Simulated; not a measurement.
# NaFeO2 (R-3m): a series of runs, part 2 of 2

Earlier steps stand in the parts before.

## Step 4: Density of states, PBE+U, collinear spin, ferromagnetic start

input.yaml

```yaml
crystal:
  lattice:
    - [1.5090029946, 0.8712232851, 5.337054717]
    - [-1.5090029946, 0.8712232851, 5.337054717]
    - [0.0, -1.7424465703, 5.337054717]
  atoms:
    - { symbol: Fe, position: [0.5, 0.5, 0.5], spin: 3.0 }
    - { symbol: Na, position: [0.0, 0.0, 0.0] }
    - { symbol: O, position: [0.23486116, 0.23486116, 0.23486116] }
    - { symbol: O, position: [0.76513884, 0.76513884, 0.76513884] }
hamiltonian:
  xc: pbe
  pseudopotentials: { kind: paw }
  hubbard: { sites: [{ species: Fe, l: d, u_eff: 6.0 }] }
magnetization:
  spin_polarized: true
kpoints:
  mp_grid: { grid: [7, 7, 7] }
scf:
  occupations: { method: fermi_dirac, width: 0.05 }
  n_extra_bands: 10
output:
  forces: true
  stress: true
  eigenvalues: true
  dos: { projected: false, de: 0.05, nscf_kmesh: { grid: [11, 11, 11] } }
```

Potentials or basis: built-in PAW.

Launch:

```console
$ dft run input.yaml --threads 2 --pin off --max-ram 5632MiB --backend cpu --events-out ev --progress --plain --runs-dir out
```

Log:

```text
Warning: RAYON_NUM_THREADS=2 ignored (pool sized by the plan → 2); use --threads N
basis.fft_grid_basis auto: the FFT boxes are laid along the combinations [[1, 0, -1], [0, 1, -1], [0, 0, 1]] of the cell's own vectors, 3.018, 3.018 and 5.614 Å long. The dense box has 24×24×40 points. Along the cell's own vectors, as sized, it would have 40×40×40, 2.78 times as many. Of the 12 symmetry operations that the crystal satisfies within crystal.symmetry.tolerance (time reversal apart; of a slab, those that keep its plane) the dense box along the cell's own vectors carries 12, and the one as laid loses 8 of those. basis.fft_grid_basis: typed keeps the cell's own vectors: state it where this run's energies or levels are differenced outside the engine with another run's, or held beside a run that keeps those vectors.
Fe: projections on atomic orbitals take those of the free atom [Ne] 3s2 3p6 3d6 4s2, of charge +0.00 (hamiltonian.pseudopotentials.projection_atoms); the dataset's partial waves leave at most 1.1e-6 of an orbital's norm unspanned inside its sphere
Na: projections on atomic orbitals take those of the free atom [He] 2s2 2p6 3s1, of charge +0.00 (hamiltonian.pseudopotentials.projection_atoms); the dataset's partial waves leave at most 1.8e-8 of an orbital's norm unspanned inside its sphere
O: projections on atomic orbitals take those of the free atom [He] 2s2 2p4, of charge +0.00 (hamiltonian.pseudopotentials.projection_atoms); the dataset's partial waves leave at most 1.9e-8 of an orbital's norm unspanned inside its sphere
scf.n_extra_bands = 10 over 19 filled bands (N_el = 37.0): the run solves 29 bands
Engine: dft, aarch64-unknown-linux-gnu
Pseudopotentials: kind: paw
Pseudopotential: Fe, paw, valence charge 16, recommended cutoff 420 eV (normal), Fe.paw
Pseudopotential: Na, paw, valence charge 9, recommended cutoff 420 eV (normal), Na.paw
Pseudopotential: O, paw, valence charge 6, recommended cutoff 420 eV (normal), O.paw
Functional definition: PBE
  parameter kappa = 0.804
  parameter beta = 0.06672455060314922
  exchange = pbe_x(kappa = kappa, mu = beta*pi^2/3)
  correlation = pbe_c(beta = beta)
Crystal: 4 atoms, lattice volume = 42.099 Å³
Basis set: ecut = 420 eV, 809 PW (Γ), FFT grids on a1−a3, a2−a3, a3, exchange–correlation on 48×48×80 points (8 copies of the dense FFT grid, shifted against one another)
Bands: 29, of which v1, the nominal top of the filled ones, is band 19 counted from 1 (18 counted from 0)
Symmetry: 12 space group operations
Space group: R-3m (ITA 166), of the structure as read, at distance tolerance 3.5e-5 Å
[... 38 lines left out ...]
an eigenvalue changed by more than its tolerance at an iteration that met the thresholds in force, so the SCF went on 1 time: the last check found none over its tolerance
Magnetization: 5.0000 μB (21.0000 up, 16.0000 down)
Absolute magnetization: 5.0004 μB (∫|ρ↑−ρ↓|, with the PAW one-centre terms)
Spin contamination: 0.0032 ħ² per cell (⟨S²⟩ above its minimum at these occupations)
Per-site moments (μB) at R_I (Å): [(4.000383481293326, 0.848217481533292), (0.008016267528654067, 0.969327456083251), (0.2933341347879525, 0.8482174815332924), (0.29333413478795267, 0.848217481533292)]
Free energy (F): -7100.138257 eV
Harris-Foulkes:  -7100.138257 eV  (|F-HF|=1.14e-9)
Internal energy: -7100.138257 eV  (E = F + TS)
E sigma→0 (E₀):  -7100.138257 eV
Fermi energy:    10.014913 eV
--- Per-component energies (eV) ---
  E_band       = -542.075763
  E_kinetic    = 807.049058
  E_local      = -4481.160629  (includes V_loc(G=0)·N_el)
  E_nonlocal   = 436.574563
  E_hartree    = 1751.756978
  E_xc         = -302.813530
  E_vxc        = -387.988445  (∫ρ·V_xc dr)
  E_hubbard    = 1.832197  (on-site DFT+U / exact-exchange correction)
  E_vhub       = -13.644324  (the Hubbard potential's part of the band-sum identity)
  E_paw        = -1944.883895  (= ΣΔE_a)
  E_vpaw       = -406.424858  (= ΣTr[D̂ρ^β])
  E_aug_tail   = 0.005475  (compensation charges beyond the density's cutoff)
  E_ewald      = -3368.498473
  E_smearing   = -0.000000  (= −TS)
  E_closure    = 0.000000  (closes the sum)
  Σ components = -7100.138257   (vs F -7100.138257, Δ=0.00e0)
--- Forces (eV/Å), atoms counted from 1 ---
  atom   1  Fe     0.00000000     0.00000000     0.00000000
  atom   2  Na     0.00000000    -0.00000000     0.00000000
  atom   3  O      0.00000000    -0.00000000     0.20541917
  atom   4  O     -0.00000000     0.00000000    -0.20541917
  max |Σ_I F_I| component: 2.31e-18 eV/Å
--- Stress (GPa, compression-positive) ---
        8.366044       0.000000       0.000000
        0.000000       8.366044       0.000000
        0.000000       0.000000       6.584680
  P = ⅓ Tr σ = 7.7723 GPa (77.723 kbar)
--- Band table (eV; the first three rows and the last of 88) ---
  k-point 0 ↑: bands = ["-82.5147", "-48.5082", "-48.4219", "-48.4219", "-40.7970", "-12.8008", "-12.6413", "-12.6413", "-9.3400", "-7.8736", "0.3008", "0.5563", "0.5563", "1.4212", "1.4212", "5.3184", "7.6321", "7.7902", "7.7902", "8.9066", "8.9066", "12.6803", "16.3608", "18.7955", "24.8806", "24.8806", "26.2973", "26.3764", "26.8432"]
  k-point 1 ↑: bands = ["-82.5137", "-48.5072", "-48.4297", "-48.4238", "-40.7927", "-12.7812", "-12.6951", "-12.6508", "-9.1378", "-7.9537", "0.4475", "0.6384", "0.7003", "1.3694", "1.3940", "5.2933", "7.0649", "7.6418", "7.7254", "8.2070", "8.8266", "13.6848", "17.1925", "18.9444", "23.1106", "23.8708", "25.2436", "26.2925", "26.9666"]
  k-point 2 ↑: bands = ["-82.5120", "-48.5048", "-48.4469", "-48.4281", "-40.7831", "-12.8117", "-12.7325", "-12.6719", "-8.6823", "-8.0931", "0.4847", "0.9111", "0.9407", "1.4189", "1.5132", "5.0605", "6.1237", "6.8786", "7.1553", "7.9620", "8.7709", "15.5931", "18.2599", "19.4659", "21.0197", "22.0378", "25.2386", "25.6801", "26.4087"]
  k-point 43 ↓: bands = ["-77.4587", "-43.5570", "-43.4967", "-43.4891", "-40.7851", "-12.7774", "-12.6849", "-12.6435", "-8.4327", "-7.5515", "5.1884", "5.4586", "6.1522", "7.3892", "7.4940", "7.9566", "11.3235", "11.6392", "12.0315", "12.0754", "12.4592", "16.0898", "16.3978", "19.6208", "23.3122", "24.6916", "26.1775", "26.4385", "28.0558"]
Occupation matrices written to <dir>
```

dos.tsv:

```text
# E-E_F[eV]	g_bin_mean(E)[states/eV]	N(E)	g_bin_mean_up(E)	g_bin_mean_dn(E)	N_up(E)	N_dn(E)
# format = dft-dos/2
# fermi_ev = 10.014390
# fermi_mp_grid = 11 11 11
# fermi_mp_shift = 0 0 0
# nscf_kmesh_grid = 11 11 11
# nscf_kmesh_shift = 0 0 0
# g_bin_mean(E): the states in a bin one row spacing wide, centred on E, divided by that spacing. States that the method places at a single energy (under output.dos.method: tetrahedron, those of a tetrahedron whose four corners have one energy) are counted whole in the row whose bin holds that energy (on the edge of two bins, in the lower row). The sum of g_bin_mean over a run of rows, times the row spacing, is the number of states from half a spacing under the first of them to half a spacing over the last (a plain sum, not the trapezoid rule).
-93.029133	0.000000e0	0.000000e0	0.000000e0	0.000000e0	0.000000e0	0.000000e0
-92.979133	0.000000e0	0.000000e0	0.000000e0	0.000000e0	0.000000e0	0.000000e0
-92.929133	0.000000e0	0.000000e0	0.000000e0	0.000000e0	0.000000e0	0.000000e0
-92.879133	0.000000e0	0.000000e0	0.000000e0	0.000000e0	0.000000e0	0.000000e0
-92.829133	0.000000e0	0.000000e0	0.000000e0	0.000000e0	0.000000e0	0.000000e0
-92.779133	0.000000e0	0.000000e0	0.000000e0	0.000000e0	0.000000e0	0.000000e0
[... 2239 lines left out ...]
19.220867	0.000000e0	5.800000e1	0.000000e0	0.000000e0	2.900000e1	2.900000e1
19.270867	0.000000e0	5.800000e1	0.000000e0	0.000000e0	2.900000e1	2.900000e1
```

occupation_matrices:

```text
# The occupation matrices of the corrected shells as a run of the program 0.0.0 ended. An entry of
# hamiltonian.hubbard.sites starts from them by `starting_ns: <path of this file>`, where that key's refused
# combinations let it.
# Free energy -7100.138257 eV.
# projection_atom_Fe: [Ne] 3s2 3p6 3d6 4s2
[... 25 lines left out ...]
      - [0.0, 0.001380844392788258, 0.0, 6.776263578034403e-21, 0.9976513761238277]
  site0_d_down:
    matrix:
      - [0.06380173770612467, 0.0, -7.708191723798663e-13, 5.954149933512509e-13, 0.0]
      - [0.0, 0.2063193338191652, 0.0, -1.0842021724855044e-19, -0.11008595022912887]
      - [-7.708183050181283e-13, 1.0842021724855044e-19, 0.20631933381779025, -0.11008595022946199, -2.168404344971009e-19]
      - [5.954147765108164e-13, -1.0842021724855044e-19, -0.11008595022946199, 0.1529910851351252, 2.168404344971009e-19]
      - [0.0, -0.11008595022912887, 0.0, -3.2526065174565133e-19, 0.15299108513375012]
```

Run time: 10 s. Hardware: 2 threads of Arm Neoverse V1, shared host; peak memory 0.47 GiB.

Results:

| Property | Result |
| --- | --- |
| Free energy | -7100.1383 eV |
| Pressure | 7.8 GPa |
| Largest force | 0.205 eV/Å |
| Band gap on the k mesh | 2.12 eV, indirect (least direct gap 2.29 eV) |
| Net moment | 5.00 μB per cell |
| Absolute moment | 5.00 μB per cell |
| Site moments | Fe +4.00; Na +0.01; O +0.29 μB |

Forces in eV/Å, atoms in the order of the input:
```
Fe   0.000  0.000  0.000
Na   0.000  0.000  0.000
O    0.000  0.000  0.205
O    0.000  0.000 -0.205
```

States per cell in windows of 1 eV (zero at the valence-band top; states under -8 eV left out):
```tsv
from (eV)	up	down
-8.0	2.47	0.00
-7.0	0.21	0.00
-6.0	0.00	0.00
-5.0	0.72	0.93
-4.0	0.97	1.24
-3.0	1.49	2.21
-2.0	0.93	1.43
-1.0	1.89	0.19
0.0	0.00	0.00
1.0	0.00	0.00
2.0	0.00	2.28
3.0	0.00	2.72
4.0	0.04	0.01
5.0	0.10	0.06
6.0	0.19	0.13
7.0	0.43	0.29
```

Eigenvalues of the final occupation matrices:
```csv
site,spin,trace,eigenvalues
site 1,1,4.99,1.00 1.00 1.00 1.00 1.00
site 1,2,0.78,0.06 0.07 0.07 0.29 0.29
```

Caveat: the magnetic or orbital state may not be the lowest; odd divisions of the mesh miss points on the zone boundary, where band edges often lie, so the gap on the mesh can be too wide; the pressure holds a Pulay correction of +0.6 GPa for the finite cutoff; a cell with one magnetic atom can't hold antiferromagnetic order, which such compounds often take. A k mesh can miss the band edges.

## Step 5: Density of states, PBE+U, collinear spin, ferromagnetic start

Changes to input.yaml since step 4:

```diff
@@ -13,3 +13,3 @@
   pseudopotentials: { kind: paw }
-  hubbard: { sites: [{ species: Fe, l: d, u_eff: 6.0 }] }
+  hubbard: { sites: [{ species: Fe, l: d, u_eff: 8.0 }] }
 magnetization:
```

Launch:

```console
$ dft run input.yaml --threads 2 --pin off --max-ram 5632MiB --backend cpu --events-out ev --progress --plain --runs-dir out
```

Run time: 9.8 s. Hardware: 2 threads of Arm Neoverse V1, shared host; peak memory 0.47 GiB.

Results (log left out):

```
Free energy            : -7099.5495 eV
Pressure               : 8.4 GPa
Largest force          : 0.211 eV/Å
Band gap on the k mesh : 2.68 eV, indirect (least direct gap 2.86 eV)
Net moment             : 5.00 μB per cell
Absolute moment        : 5.00 μB per cell
Site moments           : Fe +4.05; Na +0.01; O +0.26 μB
```

Forces on the atoms (eV/Å):
```
Fe   0.000  0.000  0.000
Na   0.000  0.000  0.000
O    0.000  0.000  0.211
O    0.000  0.000 -0.211
```

Stress tensor (GPa, compression positive):
```
9.20 0.00 0.00
0.00 9.20 0.00
0.00 0.00 6.88
```

Levels at points of the mesh, in eV from the valence-band top:
Spin up:
| k point | band 19 | band 20 | band 21 | band 22 | band 23 | band 24 |
| --- | --- | --- | --- | --- | --- | --- |
| (0.00, 0.00, 0.00) | -1.02 | -0.06 | -0.06 | 3.80 | 7.45 | 9.95 |
Spin down:
```
           k point  band 12  band 13  band 14  band 15  band 16  band 17  band 18  band 19  band 20  band 21
(0.00, 0.00, 0.00)    -2.68    -2.68    -0.75    -0.55    -0.55     3.02     3.02     3.62     3.92     3.92
```

States per cell in windows of 1 eV (zero at the valence-band top; states under -8 eV left out):
```
from (eV)    up  down
     -8.0  0.21  0.00
     -7.0  0.00  0.00
     -6.0  0.00  0.00
     -5.0  0.72  0.68
     -4.0  0.95  1.38
     -3.0  1.37  2.13
     -2.0  1.03  1.48
     -1.0  1.92  0.33
      0.0  0.00  0.00
      1.0  0.00  0.00
      2.0  0.00  0.64
      3.0  0.00  3.85
      4.0  0.04  0.52
      5.0  0.09  0.05
      6.0  0.17  0.12
      7.0  0.41  0.26
```

Eigenvalues of the final occupation matrices:
```csv
site,spin,trace,eigenvalues
site 1,1,4.99,1.00 1.00 1.00 1.00 1.00
site 1,2,0.72,0.05 0.05 0.05 0.28 0.28
```

Caveat: the magnetic or orbital state may not be the lowest; odd divisions of the mesh miss points on the zone boundary, where band edges often lie, so the gap on the mesh can be too wide; the pressure holds a Pulay correction of +0.6 GPa for the finite cutoff; a cell with one magnetic atom can't hold antiferromagnetic order, which such compounds often take. A k mesh can miss the band edges.

## Step 6: The runs side by side

```csv
task,level,U,hubbard projectors,double counting,gap on the mesh (eV),pressure (GPa),moment (μB),largest force (eV/Å)
phonons,LDA,-,-,-,none,-,4.29,-
density of states,PBE+U,Fe d U = 5 eV,ortho-atomic (the default),fll (the default),1.77,7.4,5.00,0.20
density of states,PBE+U,Fe d U = 6 eV,ortho-atomic (the default),fll (the default),2.12,7.8,5.00,0.21
density of states,PBE+U,Fe d U = 8 eV,ortho-atomic (the default),fll (the default),2.68,8.4,5.00,0.21
```

Alike in all rows: potentials or basis built-in PAW; spin collinear, ferromagnetic start; cell as given; k mesh 7 × 7 × 7; cutoff (eV) 420; smearing fermi-dirac 0.05 eV.

On the cell as given the gap runs from zero (LDA) to 2.68 eV (PBE+U).

Caveats: a cell with one magnetic atom can't hold antiferromagnetic order, which such compounds often take; the magnetic or orbital state may not be the lowest (some runs); odd divisions of the mesh miss points on the zone boundary, where band edges often lie, so the gap on the mesh can be too wide (some runs); semilocal functionals often make such compounds metallic where correlation or magnetic order opens a gap, which also shifts bond lengths (some runs); the PAW data sets come from PBE, with cores solved anew for the run's functional, which leaves a small shift of forces and pressure (some runs).

Absolute energies hang on the potentials; compare differences alone.
